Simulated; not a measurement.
TlBr (Fm-3m) from a database of computed structures, relaxed with r2SCAN+rVV10. It is cubic, Fm-3m (No. 225); a = 6.603 Å in the conventional setting, 35.99 Å³ an atom. Tl has 6 Br at 3.30 Å; Br has 6 Tl at 3.30 Å.

```
CELL_PARAMETERS angstrom
0.00000 3.30169 3.30169
3.30169 0.00000 3.30169
3.30169 3.30169 0.00000
ATOMIC_POSITIONS crystal
Tl 0.00000 0.00000 0.00000
Br 0.50000 0.50000 0.50000
```

3 runs of the program on this cell differ in the functional (and in the settings that go with it). Levels are in eV from each run's valence top; v1 is the last filled band, c1 the first empty one.

Run A, mean stress +0.9 GPa (compression positive):
```
point     v4     v3     v2     v1    c1    c2
    Γ  -4.30  -2.03  -2.03  -2.03  7.32  7.32
    X  -4.02  -3.50  -2.60  -2.60  6.17  6.51
    U  -4.78  -3.25  -2.33  -1.56  4.99  5.98
```

Run B, mean stress -1.8 GPa (compression positive):
```
point     v4     v3     v2     v1    c1    c2
    Γ  -4.40  -1.75  -1.75  -1.75  6.09  6.09
    X  -4.08  -3.24  -2.33  -2.33  5.10  5.52
    U  -4.68  -3.00  -2.06  -1.47  3.94  4.93
```

Run C, mean stress +1.5 GPa (compression positive):
```
point     v4     v3     v2     v1    c1    c2
    Γ  -4.26  -1.79  -1.79  -1.79  6.23  6.23
    X  -3.96  -3.22  -2.35  -2.35  5.25  5.75
    U  -4.59  -2.98  -2.08  -1.46  4.10  5.08
```

**Question.** Match the runs to LDA, PBE, r2SCANh.

**Answer.** A is r2SCANh, B is LDA, C is PBE. In order of the gap: LDA 1.83, PBE 2.04, r2SCANh 2.85 eV.

No spin polarisation and no zero-point or thermal motion.

Spin-orbit coupling is left out; in compounds of Pb, Bi, Tl or Hg it can lower a gap by up to about 1 eV, split its edges or invert the bands.

The stress of a hybrid is loosely converged in these runs.

The meshes of the hybrids are coarse, so their gaps aren't converged to the digits shown.

Time and hardware: 5 timed runs behind this (inputs of 2 atoms) took 1.7 to 65 s of wall time each (median 5.8 s), on 2 threads of Arm Neoverse N1. For example: LDA single point, 1.7 s; PBE band structure, 2.8 s; r2SCAN+rVV10 relaxation, 30 s; r2SCANh single point, 65 s. Launch command: `dft run input.yaml --threads 2 --pin off --max-ram 2211MiB --backend cpu --events-out ev --progress --plain --runs-dir out`. The times give a sense of scale, and aren't a controlled comparison. The hosts were shared, and the program was a development build.
